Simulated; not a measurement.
# BN (zincblende type): how the settings move a single-point run

Aim: see which settings change the result for BN (zincblende type), by how much, and at what cost.

Program: an electronic-structure code. Level of theory: reference: DFT, r2SCAN, all-electron LAPW, scalar-relativistic. These are calculated values, not measurements.

**Experimental background.**

The values concern zinc-blende BN, $F\bar{4}3m$. X-ray diffraction on micron-sized single crystals at 295 K and ambient pressure gives $a = 3.6152 \pm 0.0002$ Å [1]. Powder diffraction on material grown at high pressure and temperature gives $3.616 \pm 0.002$ Å [2], in agreement. Zero-point motion expands this light, stiff lattice by roughly 0.01 Å, and warming to room temperature adds much less, so a static calculation should come out smaller by about that amount.

Compression of single crystals in a diamond anvil cell at 295 K, fitted with the Vinet form, gives $B_0 = 395 \pm 2$ GPa and $B_0' = 3.62 \pm 0.05$ [1]. These uncertainties belong to the fit; the absolute accuracy depends mainly on the ruby pressure standard, here the H2005 scale [1]. Brillouin scattering, quoted from earlier work, gives $400 \pm 20$ GPa [1], a looser check that is independent of that scale. Zero-point motion softens the crystal, so the static bulk modulus is higher by a few percent.

The zone-centre TO mode lies at $1053.93 \pm 0.10$ cm$^{-1}$ at room temperature, a Raman value quoted from earlier work [1]. A mixed-phase film about 20 nm thick on diamond shows it near 1053 cm$^{-1}$ [3]. The TO mode Grüneisen parameter, averaged over isotherms from 300 to 723 K, is $1.257 \pm 0.005$ [1].

Two energies associated with LO phonons are not zone-centre frequencies. Electron energy loss without momentum resolution gives 143 meV at room temperature [4]. Phonon replicas of the PF-1 defect emission at 150 K are spaced by $141 \pm 6$ meV, assigned to the LO mode with the help of a calculated phonon density of states [4]. The usual zone-centre LO energy is near 160 meV, so both are better compared with the density of states.

X-ray absorption peaks, quoted from earlier work, lie at 194.5 and 198.0 eV for the B K-edge and at 406.0, 409.0 and 411.0 eV for the N K-edge [2]. Their separations test a core-hole calculation more directly than the absolute energies, which also depend on edge alignment.

Sources

[1] "Equation of state of cubic boron nitride at high pressures and temperatures" (2007, arXiv:cond-mat/0702656)
[2] "Cubic boron nitride: an experimental and theoretical ELNES study" (2001, arXiv:cond-mat/0101290)
[3] "Structural, optical, and thermal properties of BN thin films grown on diamond via pulsed laser deposition" (2023, arXiv:2305.13306)
[4] "Cubic BN optical gap and intragap optically active defects" (2018, arXiv:1806.11446)

The runs below aren't set against these values.

## Step 1: The starting structure

Symmetry: F-43m, No. 216, cubic system. The conventional cell has a = 2.957 Å, b = 2.957 Å, c = 2.957 Å, α = 90.00°, β = 90.00°, γ = 90.00°. B (site symmetry -43m) has 4 N at 1.28 Å in its first shell of neighbours. N (site symmetry -43m) has 4 B at 1.28 Å in its first shell of neighbours.

Coordinates:

```
CELL_PARAMETERS angstrom
0.00000 1.47871 1.47871
1.47871 0.00000 1.47871
1.47871 1.47871 0.00000
ATOMIC_POSITIONS crystal
B 0.00000 0.00000 0.00000
N 0.25000 0.25000 0.25000
```

## Step 2: Baseline

input.yaml

```yaml
crystal:
  lattice:
    - [0.0, 1.4787114491, 1.4787114491]
    - [1.4787114491, 0.0, 1.4787114491]
    - [1.4787114491, 1.4787114491, 0.0]
  atoms:
    - { symbol: B, position: [0.0, 0.0, 0.0] }
    - { symbol: "N", position: [0.25, 0.25, 0.25] }
kpoints:
  mp_grid: { grid: [15, 15, 15] }
  band_path:
    path:
      - [0.0, 0.0, 0.0]
      - [-0.5, -0.5, 0.0]
      - [-0.375, -0.375, 0.25]
      - [-0.375, 0.0, 0.375]
      - [0.0, 0.0, 0.0]
      - [0.0, 0.0, 0.5]
      - [-0.5, -0.25, 0.25]
      - [-0.5, -0.5, 0.0]
    npoints: 8
scf:
  occupations: { method: fermi_dirac, width: 0.08 }
hamiltonian:
  xc: r2scan
  pseudopotentials: { kind: all_electron, lapw: { basis_error: 0.001 } }
output:
  forces: true
  stress: true
  eigenvalues: true
  populations: true
  dos: { projected: true, de: 0.2, e_range: [-14, 8] }
```

The run is started by

```console
> dft run input.yaml --threads 1 --pin off --max-ram 2048MiB --backend cpu --events-out ev --progress --plain --runs-dir out
```

The main lines of its log:

```text
[...]
Basis set: ecut = 676.6267674977574 eV, 259 PW (Γ), exchange–correlation at level 3
[...]
k-points: 120 of 3375 (time reversal used)
[...]
SCF iter   1: F=—  HF=-2165.011529 eV  |F-HF|=—  |Δ(HF+E_count)|=         —  Δρ=3.43e-1  dr2=4.36e0  dr2_τ=3.73e0  ethr=3.63e-2  ⟨swp⟩=2.0  Hψ=9051  notcnv=0
preconditioner: auto → none  [insulator: Δε(μ)=7.574 eV  Ē_g=32.434 eV  σ=0.080 eV  W_gap=1.00  n_scr=0 (ndim 8)  ℏωp=41.3 eV  f_vac=0.000  D(μ)=0.00/eV (n_scr^D=0)  ε∞_Penn≈2.6]
SCF iter   2: F=—  HF=-2163.297527 eV  |F-HF|=—  |Δ(HF+E_count)|=    1.71e0  Δρ=1.12e-1  dr2=4.55e-1  dr2_τ=2.20e-1  ethr=3.63e-2  ⟨swp⟩=3.0  Hψ=3528  notcnv=0
[...]
SCF iter   5: F=—  HF=-2163.424837 eV  |F-HF|=—  |Δ(HF+E_count)|=   3.72e-4  Δρ=2.97e-4  dr2=2.97e-6  dr2_τ=1.51e-6  ethr=1.43e-6  ⟨swp⟩=3.0  Hψ=3120  notcnv=0
SCF iter   6: F=-2163.424838 eV  HF=-2163.424838 eV  |F-HF|=2.37e-8  |Δ(HF+E_count)|=   5.61e-7  Δρ=3.31e-5  dr2=1.71e-8  dr2_τ=2.64e-8  ethr=2.48e-8  ⟨swp⟩=3.0  Hψ=2879  notcnv=0
[...]
SCF converged after 6 iterations
Free energy (F): -2163.424838 eV
[...]
E sigma→0 (E₀):  -2163.424838 eV
Fermi energy:    26.910005 eV
[...]
  P = ⅓ Tr σ = 670.0955 GPa (6700.955 kbar)
[...]
```

Run time: 33 s. Hardware: 1 thread of Intel Xeon at 2.50GHz (Skylake/Cascade Lake), shared host; peak memory 0.33 GiB.

## Step 3: Changed: occupations.method tetrahedron_uncorrected, width left out

input.yaml: that of step 2 with these lines changed.

```diff
@@ -22,3 +22,3 @@
 scf:
-  occupations: { method: fermi_dirac, width: 0.08 }
+  occupations: { method: tetrahedron_uncorrected }
 hamiltonian:
@@ -31,2 +31 @@
   populations: true
-  dos: { projected: true, de: 0.2, e_range: [-14, 8] }
```

The run is started by

```console
> dft run input.yaml --threads 1 --pin off --max-ram 2048MiB --backend cpu --events-out ev --progress --plain --runs-dir out
```

The program printed, cut to the lines that bear on the results:

```text
B: projections on atomic orbitals take those of the free atom 1s2 2s2 2p1, of charge +0.00 (hamiltonian.pseudopotentials.projection_atoms)
N: projections on atomic orbitals take those of the free atom 1s2 2s2 2p3, of charge +0.00 (hamiltonian.pseudopotentials.projection_atoms)
LAPW: plane waves up to 13.326 Å⁻¹, error target 1.0e-3 eV per atom; small_component_spin mean_spin; B in spheres of 0.616 Å, 5 of its electrons in bands, Dirac shells []; N in spheres of 0.664 Å, 7 of its electrons in bands, Dirac shells []
[...]
Pseudopotentials: kind: all_electron
Pseudopotential: B, LAPW, valence charge 5, Koelling and Harmon's equation, gaussian nucleus
Pseudopotential: N, LAPW, valence charge 7, Koelling and Harmon's equation, gaussian nucleus
Functional definition: r2SCAN
[...]
davidson cushion auto → on  (no smearing: the cushion is to keep the highest requested band from converging to the state above it; pin scf.eigensolver.cushion to override)
Crystal: 2 atoms, lattice volume = 6.467 Å³
Basis set: ecut = 676.6267674977574 eV, 259 PW (Γ), exchange–correlation at level 3
Bands: 10, of which v1, the nominal top of the filled ones, is band 6 counted from 1 (5 counted from 0)
Symmetry: 24 space group operations
Space group: F-43m (ITA 216), of the structure as read, at distance tolerance 1.9e-5 Å
k-points: 120 of 3375 (time reversal used)
[...]
SCF iter   1: F=—  HF=-2165.011529 eV  |F-HF|=—  |Δ(HF+E_count)|=         —  Δρ=3.43e-1  dr2=4.36e0  dr2_τ=3.73e0  ethr=3.63e-2  ⟨swp⟩=2.0  Hψ=9051  notcnv=0
[...]
the basis was enlarged: its passes take 569.2 KiB over the memory plan, 1 of 1 planned eigensolver slots
[...]
SCF iter   6: F=-2163.424838 eV  HF=-2163.424838 eV  |F-HF|=2.21e-8  |Δ(HF+E_count)|=   5.81e-7  Δρ=3.12e-5  dr2=1.65e-8  dr2_τ=2.75e-8  ethr=2.44e-8  ⟨swp⟩=3.0  Hψ=3827  notcnv=0
[...]
NSCF: frozen V_eff on 57 k-points
SCF converged after 6 iterations
Free energy (F): -2163.424838 eV
[...]
E sigma→0 (E₀):  -2163.424838 eV
Fermi energy:    24.068689 eV
[...]
--- Forces (eV/Å), atoms counted from 1 ---
  atom   1  B      0.00000000     0.00000000    -0.00000000
  atom   2  N     -0.00000000     0.00000000     0.00000000
[...]
--- Stress (GPa, compression-positive) ---
      670.095888       0.000000      -0.000000
        0.000000     670.095888       0.000000
       -0.000000       0.000000     670.095888
  P = ⅓ Tr σ = 670.0959 GPa (6700.959 kbar)
--- Band table (eV; the first three rows and the last of 120) ---
  k-point 0: bands = ["-354.5944", "-150.4960", "-5.9665", "24.0687", "24.0687", "24.0687", "36.6059", "36.6059", "36.6059", "47.5397"]
[...]
--- Löwdin populations: 2 sites ---
  site symbol       q [e]
     0      B      4.6309
     1      N      7.3409
  spilling = 0.002350 (of n_electrons = 12.000000)
```

Wall time 27 s (1 thread of Intel Xeon at 2.50GHz (Skylake/Cascade Lake), shared host); peak memory 0.33 GiB.

The changed input (smearing) leaves the energy the same to the digits printed.

## Step 4: All runs together

| run | ending | energy change | pressure (GPa) | gap (eV) | force (eV/Å) | cycles | time |
| --- | --- | --- | --- | --- | --- | --- | --- |
| reference | converged | 0 | 670.1 | 5.69 | 0.00 | 6 | 33 s |
| 1: occupations.method tetrahedron_uncorrected, width left out | converged | 0.0 meV/atom (σ→0) | 670.1 | 5.69 | 0.00 | 6 | 27 s |

Times don't compare one to one where runs were asked for different outputs or read a saved state (see the inputs); cycles may leave out searches for a lower state.

Residual by cycle in the longest SCF loop of each run; runs are numbered as in the table. The quantity is the density residual dr2, in eV.

| cycle | reference | run 1 |
| --- | --- | --- |
| 1 | 4.36 | 4.36 |
| 2 | 0.455 | 0.455 |
| 3 | 0.0306 | 0.0306 |
| 4 | 1.7e-4 | 1.7e-4 |
| 5 | 3.0e-6 | 2.9e-6 |
| 6 | 1.7e-8 | 1.6e-8 |

What this shows: The changed input (smearing) leaves the energy the same to the digits printed. The structure is not at rest: the sound run finds 670 GPa, so these are no properties of the relaxed crystal. 

These are semilocal Kohn-Sham gaps, which aren't the measured quantity. Such gaps usually fall short of the measured ones.
